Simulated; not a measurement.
## Density of states of NaAlSi

```yaml
crystal:
  lattice:
    - [4.13500, 0.00000, 0.00000]
    - [0.00000, 4.13500, 0.00000]
    - [0.00000, 0.00000, 7.37900]
  atoms:
    - { symbol: Na, position: [0.50000, 0.00000, 0.62200] }
    - { symbol: Na, position: [0.00000, 0.50000, 0.37800] }
    - { symbol: Al, position: [0.00000, 0.00000, 0.00000] }
    - { symbol: Al, position: [0.50000, 0.50000, 0.00000] }
    - { symbol: Si, position: [0.50000, 0.00000, 0.22300] }
    - { symbol: Si, position: [0.00000, 0.50000, 0.77700] }
```

The cell is COD entry 7221265, as deposited and not checked against the literature; nothing was relaxed.

The calculation used DFT, PBE, all-electron LAPW, scalar-relativistic.

Sampling and basis: a Γ-centred 8×8×5 k mesh, Fermi–Dirac smearing of 0.03 eV, basis error target 1 meV/atom, no spin polarisation.

States per eV and cell, averaged over 0.4 eV, from -10.6 to 2.4 eV, with energies (bin centres) from the Fermi level; empty bins are left out. 

```json
{"E (eV)": "-10.5", "total": "0.10"}
{"E (eV)": "-10.1", "total": "0.84"}
{"E (eV)": "-9.7", "total": "0.84"}
{"E (eV)": "-9.3", "total": "0.91"}
{"E (eV)": "-8.9", "total": "0.96"}
{"E (eV)": "-8.5", "total": "1.15"}
{"E (eV)": "-8.1", "total": "2.72"}
{"E (eV)": "-7.7", "total": "2.47"}
{"E (eV)": "-5.7", "total": "0.10"}
{"E (eV)": "-5.3", "total": "2.71"}
{"E (eV)": "-4.9", "total": "2.55"}
{"E (eV)": "-4.5", "total": "2.62"}
{"E (eV)": "-4.1", "total": "1.18"}
{"E (eV)": "-3.7", "total": "1.25"}
{"E (eV)": "-3.3", "total": "1.60"}
{"E (eV)": "-2.9", "total": "2.12"}
{"E (eV)": "-2.5", "total": "3.05"}
{"E (eV)": "-2.1", "total": "3.67"}
{"E (eV)": "-1.7", "total": "2.73"}
{"E (eV)": "-1.3", "total": "2.89"}
{"E (eV)": "-0.9", "total": "2.02"}
{"E (eV)": "-0.5", "total": "0.93"}
{"E (eV)": "-0.1", "total": "0.70"}
{"E (eV)": "0.3", "total": "0.79"}
{"E (eV)": "0.7", "total": "1.98"}
{"E (eV)": "1.1", "total": "3.27"}
{"E (eV)": "1.5", "total": "3.49"}
{"E (eV)": "1.9", "total": "2.63"}
{"E (eV)": "2.3", "total": "3.88"}
```

Timing: the run behind this (6 atoms in its input) took 24 s of wall time on 2 threads of Arm Neoverse V2. The command was `dft run input.yaml --threads 2 --pin off --max-ram 6144MiB --backend cpu --events-out ev --progress --plain --runs-dir out`. The host was shared, and the program was a development build.
